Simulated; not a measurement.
**InCl2, one structure, two calculations**

Cell: a Materials Project structure (computed, not necessarily an observed phase), taken as it stands.

Space group Pnna (No. 52); a = 7.7104, b = 9.9209, c = 9.9426 Å.

```
site  Wyckoff  site symmetry       x       y       z
 In1       4c            ..2  0.2500  0.0000  0.1862
 In5       4d            2..  0.6883  0.2500  0.2500
 Cl9       8e              1  0.0006  0.0474  0.3194
Cl17       8e              1  0.3400  0.1865  0.0522
```

One atom of each set is listed.

First run. Computed with an electronic-structure code: DFT, PBE, plane waves and PAW, scalar-relativistic, 420 eV cutoff, Γ-centred 5×4×4 k-points, Fermi–Dirac smearing 0.05 eV.

```
site  V_zz (10²¹ V/m²)     η
 In1             -3.86  0.06
 In5             -1.12  0.57
 Cl9             17.24  0.10
Cl17             16.50  0.27
```

Second run. The same atoms and settings, except that the functional is r2SCAN and the cutoff is 500 eV.

**Question.** Given the first result, estimate the second.

**Answer.** 

| site | V_zz | η | change of V_zz |
| --- | --- | --- | --- |
| In1 | -3.87 | 0.06 | -0.01 |
| In5 | -1.00 | 0.55 | +0.12 |
| Cl9 | 16.23 | 0.09 | -1.01 |
| Cl17 | 15.44 | 0.24 | -1.06 |

The largest change of V_zz is on Cl17, from 16.50 to 15.44. In per cent, |V_zz| changes by -11 to 0 on In, -6 on Cl (all sites that start above 0.5).

Without spin–orbit coupling (the program notes it for In) the gradients can shift by some per cent, and by up to a factor of two, as the program warns.

Of two timed runs behind this (inputs of 24 atoms), the shorter took 2 min of wall time and the longer 3.7 min, on 2 threads of Arm Neoverse V2. Launch command: `dft run input.yaml --threads 2 --pin off --max-ram 5120MiB --backend cpu --events-out ev --progress --plain --runs-dir out`. The hosts were shared with other jobs. The program was a development build.
